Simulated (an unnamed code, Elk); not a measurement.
Core-level binding energy of Cu in CuPt

```
Cu Pt
1.0
     1.36230    0.78652    4.24445
    -1.36230    0.78652    4.24445
     0.00000   -1.57305    4.24445
Cu Pt
1 1
Direct
  0.00000 0.00000 0.00000
  0.50000 0.50000 0.50000
```

The cell is Materials Project entry mp-644311, used as a structure alone.

Level of theory: DFT with PBE, scalar-relativistic, in Elk 11.2.3 (with local patches); a Γ-centred 11×11×11 k mesh, Fermi–Dirac smearing of 0.082 eV, R·Kmax = 7, lmax = 8, sphere radii Cu 2.09, Pt 2.44 bohr, no spin polarisation. all-electron APW+lo with Dirac cores.

Spin–orbit coupling is left out of the bands (the Dirac cores keep it), which matters for the heavy atoms. Elk's basis wasn't converged run by run.

Part or all of an electron is taken from a core state of atom 1 (Cu) and put into the lowest empty bands, so the cell stays neutral. The hole repeats at 2.7 Å and is shared by both spins, which makes its energy higher than that of a spin-polarised hole, most of all for deep s shells.

PAW puts the pressure of this cell at 5.58 GPa.

| hole | ground-state level below the Fermi level (eV) | ΔE per electron (eV) | level below the new Fermi level (eV) | valence charge drawn into the sphere (e) |
| --- | --- | --- | --- | --- |
| 0.25 in 2p3/2 | 907.59 | 913.25 | 919.26 | 0.239 |
| 0.50 in 2p3/2 | 907.59 | 919.18 | 931.27 | ? |
| 1.00 in 2p3/2 | 907.59 | 931.31 | 956.01 | 0.831 |
| 1.00 in 2p1/2 | 928.09 | ? | 977.92 | 0.831 |

(1) What belongs in the row "0.50 in 2p3/2", column "valence charge drawn into the sphere (e)"?

(2) Give the missing entry: row "1.00 in 2p1/2", column "ΔE per electron (eV)".

(3) Which two entries should agree by Slater's transition-state argument, and do they?

(4) What spin–orbit splitting do the two whole holes give?

(5) What does the unnamed code give on PAW files with a hole dataset, in the same cell and mesh (cutoff 420 eV, files made under PBE, valence without spin)?

(6) Replace the atom by Zn (the equivalent core). How alike is the screening?

Results:

(1) 0.454.

(2) 952.51.

(3) The level at half a hole and the energy of the whole hole: 931.27 against 931.31 eV, a difference of -0.04 eV. The whole hole costs 23.7 eV more than the depth of the ground-state level.

(4) 21.20 eV, against 20.49 eV between the ground-state levels.

(5) 2s 1076.03 eV, 1s 8983.49 eV, 2p 936.31 eV. For p, d and f shells these are weighted means of the spin–orbit lines, which lie above the line of higher j. The two programs treat the hole's spin and the core's relativity in different ways, so their absolute values needn't agree.

(6) The sphere gains 0.837 e over the ground state, against 0.831 e of valence charge with the whole hole.

Wall time of the runs with 2 atoms in the input: unnamed code (2 runs), 6 to 9.1 s each. They ran on one thread of Intel Xeon 6975P-C (Granite Rapids). Each time covers all that its run computed. The hosts were shared with other jobs. The unnamed code was a development build.
